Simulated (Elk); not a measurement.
# YN: equation of state with LDA

The system is YN.

```xyz
2
Lattice="0.0000 2.4385 2.4385 2.4385 0.0000 2.4385 2.4385 2.4385 0.0000" Properties=species:S:1:pos:R:3 pbc="T T T"
Y     0.0000    0.0000    0.0000
N     2.4385    2.4385    2.4385
```

| Quantity | Value |
| --- | --- |
| Program | Elk 11.2.3 (patched build) |
| Task | equation of state |
| Functional | LDA |
| Potentials or basis | APW+lo converged |
| rgkmax | 10 |
| k mesh | 9 × 9 × 9 |
| Occupations | fermi-dirac, width 0.05 eV |
| Spin | no spin polarisation |
| Muffin-tin radii | N 1.76, Y 2.55 bohr |
| gmaxvr | 20 |
| lmaxapw | 10 |
| lmaxo | 8 |
| nrmtscf | 1.5 |
| nxlo | 2 |
| lorbcnd | yes |
| nempty | 8 |
| epspot | 1e-06 |
| epsengy | 1e-05 |
| maxscl | 120 |
| tforce | yes |

```
Equilibrium volume                      : 14.00 Å³/atom
Bulk modulus                            : 182 GPa
Pressure derivative of the bulk modulus : 4.2
```

Energy against volume, from the lowest point:
```tsv
volume (Å³/atom)	energy (meV/atom)
13.630	5.47
13.920	0.00
14.210	1.56
14.500	9.45
14.790	22.99
15.080	41.64
15.370	64.83
```

All runs of the series together: 2 min on 4 threads of AMD EPYC 7R13 Processor (Zen 3) (shared host).

LDA usually gives volumes a few per cent too small. Zero-point motion and thermal expansion aren't in these numbers.
